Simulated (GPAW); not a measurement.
CsI:

```
Cs I
1.0
     4.56670    0.00000    0.00000
     0.00000    4.56670    0.00000
     0.00000    0.00000    4.56670
Cs I
1 1
Direct
  0.00000 0.00000 0.00000
  0.50000 0.50000 0.50000
```

```yaml
Program: GPAW 26.7.0
Task: relaxation of cell and atoms
Functional: PBE
Potentials_or_basis: GPAW PAW data sets (gpaw-data 1.2.1)
Cutoff: 600 eV
Basis: pw
k_mesh: 6 × 6 × 6
Occupations: fermi-dirac, width 0.05 eV
Spin: no spin polarisation
```

At the start: pressure 0.8 GPa; volume 47.62 Å³/atom.

Q: How do energy, volume and symmetry change on relaxing?

A: Over 3 steps the energy falls by 7.7 meV/atom and the volume is 50.64 Å³/atom (+6.3 %); space group Pm-3m (No. 221, to 0.05 Å).

Step by step:
```
step  energy change (eV)  largest force (eV/Å)  pressure (GPa)  volume (Å³)
   1              0.0000                0.0000            0.79        95.24
   2             -0.0023                0.0000            0.72        95.72
   3             -0.0153                0.0000            0.06       101.27
```

Final structure:
```cif
data_structure
_symmetry_space_group_name_H-M 'P 1'
_symmetry_Int_Tables_number 1
_cell_length_a 4.6612
_cell_length_b 4.6612
_cell_length_c 4.6612
_cell_angle_alpha 90.000
_cell_angle_beta 90.000
_cell_angle_gamma 90.000
_cell_volume 101.27
loop_
_atom_site_label
_atom_site_type_symbol
_atom_site_fract_x
_atom_site_fract_y
_atom_site_fract_z
_atom_site_occupancy
Cs1 Cs 0.00000 0.00000 0.00000 1
I1 I 0.50000 0.50000 0.50000 1
```

Caveat: the real-space grid changes only in steps as the cell moves.

Run time: the PBE cell relaxation behind this (2 atoms in its input) took 50 s of wall time on one thread of Arm Neoverse V1. The host was shared with other jobs, which can slow a run.
